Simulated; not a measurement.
## How the vibrations of Ag change with volume

Method: DFT PBE, scalar-relativistic, plane waves, PAW. Settings: 420 eV plane-wave cutoff, Γ-centred 20×20×20 mesh, Fermi-Dirac smearing of 0.15 eV. No spin polarisation. Phonons by linear response, acoustic sum rule imposed.

Equilibrium structure at this level:
```yaml
crystal:
  lattice:
    - [0.00000, 2.07417, 2.07417]
    - [2.07417, 0.00000, 2.07417]
    - [2.07417, 2.07417, 0.00000]
  atoms:
    - { symbol: Ag, position: [0.00000, 0.00000, 0.00000] }
```

In a metal, frequencies depend on the k mesh and the smearing, soft modes most.

Cells at 0.98 and 1.02 times the equilibrium volume were relaxed in shape and atoms as far as symmetry leaves them free; γ = −d ln ν / d ln V, modes matched by rank. Linear response on a 2×2×2 q mesh; q in fractions of the reciprocal vectors.

Task: Give the frequencies (cm⁻¹) at the three volumes and the mode Grüneisen parameters.

Result:
```csv
q,0.98 V,V,1.02 V,γ,degeneracy
0.00 0.00 -0.50,74,71,68,2.11,2
0.00 0.00 -0.50,167,158,150,2.77,1
0.00 -0.50 -0.50,110,105,100,2.42,2
0.00 -0.50 -0.50,164,155,147,2.75,1
```

Task: What pressures hold the two strained cells, and what bulk modulus follows?

Result: 1.95 GPa at 0.98 V and -1.70 GPa at 1.02 V, so B = −dP/d ln V ≈ 91 GPa.

Cost: 6 runs of about 4 core-minutes in all, on Intel Xeon Platinum 8488C (Sapphire Rapids) (shared hosts).